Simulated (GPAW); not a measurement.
# RbCl (Fm-3m) in GPAW: settings compared

One crystal, RbCl, is run at these levels: PBEsol, PBE; tasks: band structure, dielectric tensor, equation of state.

Everything below comes from runs of GPAW 26.7.0. Logs are shortened: lines on timing, memory, paths and dates and some standing lists are left out, and cuts for length are marked. The log counts tension as positive stress, the text compression.

**Measured values to compare with.**

A printed reference work, textbook reports, for a bulk crystal of RbCl at 80 K: high-frequency dielectric constant 2.19.

The runs below are set against these values where they give the same quantity.

### 1 The crystal as given

It takes space group Fm-3m (No. 225, cubic). The conventional cell has a = 6.548 Å, b = 6.548 Å, c = 6.548 Å, α = 90.00°, β = 90.00°, γ = 90.00°. Around Rb (site symmetry m-3m) lie 6 Cl at 3.27 Å. Cl (site symmetry m-3m) has 6 Rb at 3.27 Å as nearest neighbours.

### 2 Band structure, PBEsol

Contents of run.py:

```python
from ase import Atoms
from ase.dft.bandgap import bandgap
from ase.io import write
from ase.units import GPa
from gpaw import GPAW, PW, setup_paths

setup_paths.insert(0, '.')

atoms = Atoms(['Rb', 'Cl'],
              cell=[[0.0, 3.274, 3.274],
                    [3.274, 0.0, 3.274],
                    [3.274, 3.274, 0.0]],
              scaled_positions=[[0.0, 0.0, 0.0],
                                [0.5, 0.5, 0.5]],
              pbc=True)

calc = GPAW(mode=PW(600),
            xc='PBEsol',
            kpts={'size': (7, 7, 7), 'gamma': True},
            occupations={'name': 'fermi-dirac', 'width': 0.05},
            nbands=16,
            convergence={'density': 1e-05, 'energy': 1e-05},
            maxiter=150,
            txt='gpaw.txt')
atoms.calc = calc
energy = atoms.get_potential_energy()
forces = atoms.get_forces()
stress = atoms.get_stress()
calc.write('gs.gpw')
write('result.traj', atoms)
print(f'Energy: {energy:.6f} eV')
print('Forces (eV/A):')
print(forces.round(4))
print('Stress (GPa):', (stress / GPa).round(3))
print('Fermi level:', round(calc.get_fermi_level(), 4), 'eV')
print(f'Gap: {bandgap(calc)[0]:.4f} eV, direct: {bandgap(calc, direct=True)[0]:.4f} eV')

path = atoms.cell.bandpath('GXWKGLUWLK,UX', npoints=60, eps=1e-4)
bs_calc = calc.fixed_density(kpts=path, symmetry='off', nbands=30,
                             convergence={'bands': 'CBM+6.0', 'eigenstates': 1e-6}, txt='bands.txt')
bs = bs_calc.band_structure()
bs.write('bs.json')
print(f'Gap on the path: {bandgap(bs_calc)[0]:.4f} eV')
```

Potentials or basis: PAW data sets generated in the run's folder for this functional, pw.

Command:

```sh
$ gpaw-setup -f PBEsol Cl Rb
$ OMP_NUM_THREADS=1 python run.py
```

gpaw.txt:

```text
__  _  _
 | _ |_)|_||  |
 |__||  | ||/\| - 26.7.0

Input parameters:
  mode=PW(ecut=600.0),
  convergence={'density': 1e-05, 'energy': 1e-05},
  kpts=MonkhorstPack(size=(7, 7, 7), gamma=True),
  maxiter=150,
  nbands=16,
  occupations=Occupations(name='fermi-dirac', width=0.05),
  xc=XC(name='PBEsol')

Diagonalizing LCAO Hamiltonian
Converting LCAO to pw mode

                 Cl

       Rb

Atoms  # Å, Bohr magnetons
|   | symbol |        x |        y |        z |    initial magnetic moments |
|---|--------|----------|----------|----------|-----------------------------|
| 0 |     Rb | 0.000000 | 0.000000 | 0.000000 | ( 0.0000,  0.0000,  0.0000) |
| 1 |     Cl | 3.274000 | 3.274000 | 3.274000 | ( 0.0000,  0.0000,  0.0000) |

Unit cell  # Å
| periodic |        x |        y |        z |  lengths |    angles |
|----------|----------|----------|----------|----------|-----------|
|      yes | 0.000000 | 3.274000 | 3.274000 | 4.630135 | 60.000000 |
|      yes | 3.274000 | 0.000000 | 3.274000 | 4.630135 | 60.000000 |
|      yes | 3.274000 | 3.274000 | 0.000000 | 4.630135 | 60.000000 |

Number of symmetries: 48
Symmetry operations  # r_c * U_cc + t_c -> r_c
|    | kind |            matrix            |
|----|------|------------------------------|
|  0 |  σ   |  1, 0, 0,  1, 0,-1,  1,-1, 0 |
|  1 |  C2  |  1, 0, 0,  1,-1, 0,  1, 0,-1 |
|  2 |  E   |  1, 0, 0,  0, 1, 0,  0, 0, 1 |
|  3 |  σ   |  1, 0, 0,  0, 0, 1,  0, 1, 0 |
|  4 |  C4  |  1, 0,-1,  1, 0, 0,  1,-1, 0 |
|  5 |  S6  |  1, 0,-1,  1,-1, 0,  1, 0, 0 |
|  6 |  σ   |  1, 0,-1,  0, 1,-1,  0, 0,-1 |
|  7 |  C3  |  1, 0,-1,  0, 0,-1,  0, 1,-1 |
|  8 |  S6  |  1,-1, 0,  1, 0, 0,  1, 0,-1 |
|  9 |  C4  |  1,-1, 0,  1, 0,-1,  1, 0, 0 |
| 10 |  C3  |  1,-1, 0,  0,-1, 1,  0,-1, 0 |
| 11 |  σ   |  1,-1, 0,  0,-1, 0,  0,-1, 1 |
| 12 |  σ   |  0, 1, 0,  1, 0, 0,  0, 0, 1 |
| 13 |  C4  |  0, 1, 0,  0, 1,-1, -1, 1, 0 |
| 14 |  C3  |  0, 1, 0,  0, 0, 1,  1, 0, 0 |
| 15 |  S6  |  0, 1, 0, -1, 1, 0,  0, 1,-1 |
| 16 |  C2  |  0, 1,-1,  1, 0,-1,  0, 0,-1 |
| 17 |  σ   |  0, 1,-1,  0, 1, 0, -1, 1, 0 |
| 18 |  S4  |  0, 1,-1,  0, 0,-1,  1, 0,-1 |
| 19 |  C4  |  0, 1,-1, -1, 1, 0,  0, 1, 0 |
| 20 |  C3  |  0, 0, 1,  1, 0, 0,  0, 1, 0 |
| 21 |  σ   |  0, 0, 1,  0, 1, 0,  1, 0, 0 |
| 22 |  S6  |  0, 0, 1,  0,-1, 1, -1, 0, 1 |
| 23 |  C4  |  0, 0, 1, -1, 0, 1,  0,-1, 1 |
| 24 |  S4  |  0, 0,-1,  1, 0,-1,  0, 1,-1 |
| 25 |  C3  |  0, 0,-1,  0, 1,-1,  1, 0,-1 |
| 26 |  C2  |  0, 0,-1,  0,-1, 0, -1, 0, 0 |
| 27 |  S6  |  0, 0,-1, -1, 0, 0,  0,-1, 0 |
| 28 |  S4  |  0,-1, 1,  1,-1, 0,  0,-1, 0 |
| 29 |  C4  |  0,-1, 1,  0, 0, 1, -1, 0, 1 |
| 30 |  C2  |  0,-1, 1,  0,-1, 0,  1,-1, 0 |
| 31 |  σ   |  0,-1, 1, -1, 0, 1,  0, 0, 1 |
| 32 |  C3  |  0,-1, 0,  1,-1, 0,  0,-1, 1 |
| 33 |  S6  |  0,-1, 0,  0, 0,-1, -1, 0, 0 |
| 34 |  S4  |  0,-1, 0,  0,-1, 1,  1,-1, 0 |
| 35 |  C2  |  0,-1, 0, -1, 0, 0,  0, 0,-1 |
| 36 |  C2  | -1, 1, 0,  0, 1, 0,  0, 1,-1 |
| 37 |  S6  | -1, 1, 0,  0, 1,-1,  0, 1, 0 |
| 38 |  S4  | -1, 1, 0, -1, 0, 1, -1, 0, 0 |
| 39 |  C3  | -1, 1, 0, -1, 0, 0, -1, 0, 1 |
| 40 |  S6  | -1, 0, 1,  0, 0, 1,  0,-1, 1 |
| 41 |  C2  | -1, 0, 1,  0,-1, 1,  0, 0, 1 |
| 42 |  C3  | -1, 0, 1, -1, 1, 0, -1, 0, 0 |
| 43 |  S4  | -1, 0, 1, -1, 0, 0, -1, 1, 0 |
| 44 |  C2  | -1, 0, 0,  0, 0,-1,  0,-1, 0 |
| 45 |  i   | -1, 0, 0,  0,-1, 0,  0, 0,-1 |
| 46 |  σ   | -1, 0, 0, -1, 1, 0, -1, 0, 1 |
| 47 |  C2  | -1, 0, 0, -1, 0, 1, -1, 1, 0 |

BZ-sampling:
  Number of BZ points: 343
  Number of IBZ points: 20

  Monkhorst-Pack size: [7, 7, 7]
  Monkhorst-Pack shift: [0, 0, 0]

K-points  # in reciprocal-cell coordinates
|     |                                coordinates |     weight |
|-----|--------------------------------------------|------------|
|   0 | (  0.00000000,   0.00000000,   0.00000000) | 0.00291545 |
|   1 | (  0.14285714,   0.14285714,   0.00000000) | 0.01749271 |
|   2 | (  0.14285714,   0.14285714,   0.14285714) | 0.02332362 |
|   3 | (  0.28571429,   0.14285714,   0.14285714) | 0.03498542 |
|   4 | (  0.28571429,   0.28571429,   0.00000000) | 0.01749271 |
|   5 | (  0.28571429,   0.28571429,   0.14285714) | 0.06997085 |
|   6 | (  0.28571429,   0.28571429,   0.28571429) | 0.02332362 |
|   7 | (  0.42857143,  -0.28571429,  -0.28571429) | 0.03498542 |
|   8 | (  0.42857143,   0.28571429,  -0.42857143) | 0.13994169 |
|   9 | (  0.42857143,   0.28571429,  -0.28571429) | 0.06997085 |
| ... |                                            |            |
|  19 | (  0.42857143,   0.42857143,   0.42857143) | 0.02332362 |

Plane wave coefficients: 2397
Cutoff: 600.0 eV

Spin-components: 1 (collinear spins)
Bands:           16
Projectors:      10
Spin-degeneracy: 2
Datatype:        complex128

Parallelization:
  kpt:    1
  domain: 1
  band:   1

Density:
  Valence electrons: 16.0
  Components: 1
  Grid points: [27 27 27]
  Charge: 0.0  # |e|

Potential:
  Grid points: [27 27 27]

species:
  Rb:
    name:    Rubidium
    Z:       37.0
    valence: 9
    core:    28
    charge:  0.0  # [|e|]
    compensation charges:
      type: gauss
      rc: 0.38  # [Å]
      lmax: 2
    cutoffs:
      filter: 2.43  # [Å]
      core: 1.99  # [Å]
    projectors
    | kind |    occ | energy [eV] | rcut [Å] |
    |------|--------|-------------|----------|
    |   4s |  2.000 |     -31.891 |    1.376 |
    |   5s |  1.000 |      -2.222 |    1.376 |
    |   4p |  6.000 |     -15.981 |    1.270 |
    |    p |        |      11.231 |    1.270 |
    |    d |        |       0.000 |    1.217 |

    Using partial waves for Rb as LCAO basis

  Cl:
    name:    Chlorine
    Z:       17.0
    valence: 7
    core:    10
    charge:  0.0  # [|e|]
    compensation charges:
      type: gauss
      rc: 0.25  # [Å]
      lmax: 2
    cutoffs:
      filter: 1.40  # [Å]
      core: 1.49  # [Å]
    projectors
    | kind |    occ | energy [eV] | rcut [Å] |
    |------|--------|-------------|----------|
    |   3s |  2.000 |     -20.615 |    0.794 |
    |   3p |  5.000 |      -8.561 |    0.794 |
    |    s |        |       6.597 |    0.794 |
    |    p |        |      18.651 |    0.794 |
    |    d |        |       0.000 |    0.794 |

    Using partial waves for Cl as LCAO basis

Reference energy: -93589.035909  # eV

eigensolver:
[... 26 lines left out ...]
convergence criteria:
- Maximum integral of absolute [dens]ity change: 1e-05 electrons / valence electron
- Maximum [total energy] change in last 3 cyles: 1e-05 eV / valence electron
- Maximum integral of absolute [eigenst]ate change: 4e-08 eV^2 / valence electron
maximum number of iterations: 150

SCF iterations
|iter     | |      energy | eigst |  dens |
|---------|-|-------------|-------|-------|
|iter:   1| |   -7.037597 | -0.83 |       |
|iter:   2| |   -6.994752 | -2.84 | -1.27 |
|iter:   3| |   -6.833833 | -2.15 | -1.31 |
|iter:   4| |   -6.840262 | -3.62 | -1.74 |
|iter:   5| |   -6.843421 | -4.20 | -2.13 |
|iter:   6| |   -6.843561 | -5.54 | -2.94 |
|iter:   7| |   -6.843580c| -6.51 | -3.40 |
|iter:   8| |   -6.843581c| -7.38 | -4.11 |
|iter:   9| |   -6.843581c| -7.98c| -4.96 |
|iter:  10| |   -6.843581c| -8.48c| -5.40c|

Converged in 10 steps
Energy contributions relative to reference atoms: (reference = -93589.035909)

Energy contributions:
  Kinetic:           7.572185
  Coulomb:          -7.317121
  Zero:              0.004529
  External:          0.000000
  Xc:               -7.103174
  Entropy:          -0.000000
  Spinorbit:         0.000000
  ----------------------------
  Free energy:      -6.843581
  Extrapolated:     -6.843581

dipole moment: (-25.040290, -25.040290, -25.040290)  # |e|*Ang

Fermi level: 1.659
Eigenvalues  # (at kpt = [0.000, 0.000, 0.000])
| band index |      eig [eV] | occ [0-2] |
|------------|---------------|-----------|
|          0 |       -24.050 |     2.000 |
|          1 |       -12.200 |     2.000 |
|          2 |        -8.121 |     2.000 |
|          3 |        -8.121 |     2.000 |
|          4 |        -8.121 |     2.000 |
|          5 |        -0.219 |     2.000 |
[... 8 lines left out ...]
|         14 |        11.739 |     0.000 |
|         15 |        17.484 |     0.000 |

Gap: 4.890 eV
Transition (v -> c):
  (s=0, k=0, n=7, [0.00, 0.00, 0.00]) -> (s=0, k=0, n=8, [0.00, 0.00, 0.00])
No difference between direct/indirect transitions

Forces  # eV/Ang
|        x |        y |        z |
|----------|----------|----------|
| -0.00000 | -0.00000 | -0.00000 |  # Rb   0
|  0.00000 | -0.00000 |  0.00000 |  # Cl   1

Stress tensor  # eV/Ang^3
|         x |         y |        z |
|-----------|-----------|----------|
|  0.000366 | -0.000000 | 0.000000 |
| -0.000000 |  0.000366 | 0.000000 |
|  0.000000 |  0.000000 | 0.000366 |

# Writing to gs.gpw (mode='')
```

bands.txt:

```text
Diagonalizing LCAO Hamiltonian
Converting LCAO to pw mode
convergence criteria:
- Maximum integral of absolute [eigenst]ate change: 1e-06 eV^2 / valence electron
maximum number of iterations: 150

SCF iterations
|iter     | |      energy | eigst |  dens |
|---------|-|-------------|-------|-------|
|iter:   1| |             | +0.08 |       |
[... 65 lines left out ...]
         [0.41071429, 0.41071429, 0.67857143],
         [0.39285714, 0.39285714, 0.71428571],
         [0.375     , 0.375     , 0.75      ],
         [0.625     , 0.25      , 0.625     ],
         [0.59375   , 0.1875    , 0.59375   ],
         [0.5625    , 0.125     , 0.5625    ],
         [0.53125   , 0.0625    , 0.53125   ],
         [0.5       , 0.        , 0.5       ]])),
  maxiter=150,
  nbands=30,
  occupations=Occupations(name='fermi-dirac', width=0.05),
  symmetry=Symmetry(point_group=False, time_reversal=False),
  xc=XC(name='PBEsol')
```

Wall time 61 s (1 thread of Arm Neoverse V1, shared host); peak memory 0.28 GiB.

Results:

- Free energy: -6.8436 eV
- Pressure: -0.1 GPa
- Band gap on the k mesh: 4.89 eV, direct
- Band gap along the path: 4.89 eV, direct

Levels at the corners of the path, in eV from the valence-band top:
```tsv
point	band 4	band 5	band 6	band 7	band 8	band 9	band 10	band 11	band 12	band 13
Γ	-7.90	-7.90	0.00	0.00	0.00	4.89	7.90	7.90	7.90	8.88
X	-8.01	-8.01	-0.33	-0.10	-0.10	6.07	8.01	9.64	10.00	10.36
W	-8.10	-7.89	-0.47	-0.25	-0.25	7.57	7.57	9.29	9.33	11.56
K	-7.98	-7.96	-0.42	-0.29	-0.23	6.83	8.63	9.02	9.72	10.81
Γ	-7.90	-7.90	0.00	0.00	0.00	4.89	7.90	7.90	7.90	8.88
L	-7.92	-7.87	-0.91	-0.36	-0.36	7.64	7.92	10.15	10.15	11.24
U	-7.98	-7.96	-0.42	-0.29	-0.23	6.83	8.63	9.02	9.72	10.81
W	-8.10	-7.89	-0.47	-0.25	-0.25	7.57	7.57	9.29	9.33	11.56
L	-7.92	-7.87	-0.91	-0.36	-0.36	7.64	7.92	10.15	10.15	11.24
K	-7.98	-7.96	-0.42	-0.29	-0.23	6.83	8.63	9.02	9.72	10.81
U	-7.98	-7.96	-0.42	-0.29	-0.23	6.83	8.63	9.02	9.72	10.81
X	-8.01	-8.01	-0.33	-0.10	-0.10	6.07	8.01	9.64	10.00	10.36
```

### 3 Band structure, PBEsol, spin-orbit coupling, no magnetisation

Changes to run.py since step 2:

```diff
@@ -1 +1,2 @@
+import numpy as np
 from ase import Atoms
@@ -5,2 +6,3 @@
 from gpaw import GPAW, PW, setup_paths
+from gpaw.spinorbit import soc_eigenstates
 
@@ -43 +45,7 @@
 print(f'Gap on the path: {bandgap(bs_calc)[0]:.4f} eV')
+
+soc = soc_eigenstates(bs_calc, theta=0, phi=0)
+np.savetxt('soc_bands.dat', soc.eigenvalues(), fmt='%.4f')
+mesh = soc_eigenstates('gs.gpw', theta=0, phi=0)
+np.savetxt('soc_mesh.dat', mesh.eigenvalues(), fmt='%.4f')
+print('Fermi level with spin-orbit coupling:', round(mesh.fermi_level, 4), 'eV')
```

Potentials or basis: PAW data sets generated in the run's folder for this functional, pw.

Command:

```sh
$ gpaw-setup -f PBEsol Cl Rb
$ OMP_NUM_THREADS=1 python run.py
```

gpaw.txt:

```text
__  _  _
 | _ |_)|_||  |
 |__||  | ||/\| - 26.7.0

Input parameters:
  mode=PW(ecut=600.0),
  convergence={'density': 1e-05, 'energy': 1e-05},
  kpts=MonkhorstPack(size=(7, 7, 7), gamma=True),
  maxiter=150,
  nbands=16,
  occupations=Occupations(name='fermi-dirac', width=0.05),
  xc=XC(name='PBEsol')

Diagonalizing LCAO Hamiltonian
Converting LCAO to pw mode

                 Cl

       Rb

Atoms  # Å, Bohr magnetons
|   | symbol |        x |        y |        z |    initial magnetic moments |
|---|--------|----------|----------|----------|-----------------------------|
| 0 |     Rb | 0.000000 | 0.000000 | 0.000000 | ( 0.0000,  0.0000,  0.0000) |
| 1 |     Cl | 3.274000 | 3.274000 | 3.274000 | ( 0.0000,  0.0000,  0.0000) |

Unit cell  # Å
| periodic |        x |        y |        z |  lengths |    angles |
|----------|----------|----------|----------|----------|-----------|
|      yes | 0.000000 | 3.274000 | 3.274000 | 4.630135 | 60.000000 |
|      yes | 3.274000 | 0.000000 | 3.274000 | 4.630135 | 60.000000 |
|      yes | 3.274000 | 3.274000 | 0.000000 | 4.630135 | 60.000000 |

Number of symmetries: 48
[... 199 lines left out ...]
Energy contributions:
  Kinetic:           7.572185
  Coulomb:          -7.317121
  Zero:              0.004529
  External:          0.000000
  Xc:               -7.103174
  Entropy:          -0.000000
  Spinorbit:         0.000000
  ----------------------------
  Free energy:      -6.843581
  Extrapolated:     -6.843581

dipole moment: (-25.040290, -25.040290, -25.040290)  # |e|*Ang

Fermi level: 1.659
Eigenvalues  # (at kpt = [0.000, 0.000, 0.000])
| band index |      eig [eV] | occ [0-2] |
|------------|---------------|-----------|
|          0 |       -24.050 |     2.000 |
|          1 |       -12.200 |     2.000 |
|          2 |        -8.121 |     2.000 |
|          3 |        -8.121 |     2.000 |
|          4 |        -8.121 |     2.000 |
|          5 |        -0.219 |     2.000 |
[... 8 lines left out ...]
|         14 |        11.739 |     0.000 |
|         15 |        17.484 |     0.000 |

Gap: 4.890 eV
Transition (v -> c):
  (s=0, k=0, n=7, [0.00, 0.00, 0.00]) -> (s=0, k=0, n=8, [0.00, 0.00, 0.00])
No difference between direct/indirect transitions

Forces  # eV/Ang
|        x |        y |        z |
|----------|----------|----------|
| -0.00000 | -0.00000 | -0.00000 |  # Rb   0
|  0.00000 | -0.00000 |  0.00000 |  # Cl   1

Stress tensor  # eV/Ang^3
|         x |         y |        z |
|-----------|-----------|----------|
|  0.000366 | -0.000000 | 0.000000 |
| -0.000000 |  0.000366 | 0.000000 |
|  0.000000 |  0.000000 | 0.000366 |

# Writing to gs.gpw (mode='')
```

stdout:

```text
Energy: -6.843581 eV
Forces (eV/A):
[[-0. -0. -0.]
 [ 0. -0.  0.]]
Stress (GPa): [ 0.059  0.059  0.059  0.     0.    -0.   ]
Fermi level: 1.6588 eV
Gap: 4.8904 eV, direct: 4.8904 eV
Gap on the path: 4.8904 eV
Fermi level with spin-orbit coupling: 2.25 eV
```

bands.txt:

```text
Diagonalizing LCAO Hamiltonian
Converting LCAO to pw mode
convergence criteria:
- Maximum integral of absolute [eigenst]ate change: 1e-06 eV^2 / valence electron
maximum number of iterations: 150

SCF iterations
|iter     | |      energy | eigst |  dens |
|---------|-|-------------|-------|-------|
|iter:   1| |             | +0.08 |       |
[... 65 lines left out ...]
         [0.41071429, 0.41071429, 0.67857143],
         [0.39285714, 0.39285714, 0.71428571],
         [0.375     , 0.375     , 0.75      ],
         [0.625     , 0.25      , 0.625     ],
         [0.59375   , 0.1875    , 0.59375   ],
         [0.5625    , 0.125     , 0.5625    ],
         [0.53125   , 0.0625    , 0.53125   ],
         [0.5       , 0.        , 0.5       ]])),
  maxiter=150,
  nbands=30,
  occupations=Occupations(name='fermi-dirac', width=0.05),
  symmetry=Symmetry(point_group=False, time_reversal=False),
  xc=XC(name='PBEsol')
```

Wall time 64 s (1 thread of Arm Neoverse V1, shared host); peak memory 0.31 GiB.

What came out:

```
Free energy             : -6.8436 eV
Pressure                : -0.1 GPa
Band gap on the k mesh  : 4.84 eV, direct
Band gap along the path : 4.84 eV, direct
```

Levels at the corners of the path, in eV from the valence-band top:
```
point  band 13  band 14  band 15  band 16  band 17  band 18  band 19  band 20
    Γ     0.00     0.00     0.00     0.00     4.84     4.84     7.85     7.85
    X    -0.20    -0.20    -0.09    -0.09     6.02     6.02     7.96     7.96
    W    -0.29    -0.29    -0.28    -0.28     7.52     7.52     7.53     7.53
    K    -0.34    -0.34    -0.26    -0.26     6.79     6.79     8.59     8.59
    Γ     0.00     0.00     0.00     0.00     4.84     4.84     7.85     7.85
    L    -0.44    -0.44    -0.37    -0.37     7.59     7.59     7.88     7.88
    U    -0.34    -0.34    -0.26    -0.26     6.79     6.79     8.59     8.59
    W    -0.29    -0.29    -0.28    -0.28     7.52     7.52     7.53     7.53
    L    -0.44    -0.44    -0.37    -0.37     7.59     7.59     7.88     7.88
    K    -0.34    -0.34    -0.26    -0.26     6.79     6.79     8.59     8.59
    U    -0.34    -0.34    -0.26    -0.26     6.79     6.79     8.59     8.59
    X    -0.20    -0.20    -0.09    -0.09     6.02     6.02     7.96     7.96
```

Caveat: spin-orbit coupling was added after a scalar SCF, so levels and gaps hold it while energy, forces, pressure and moments don't; this program's spin-orbit splittings come out too wide for heavy elements.

(Part 1 of 2 ends here.)
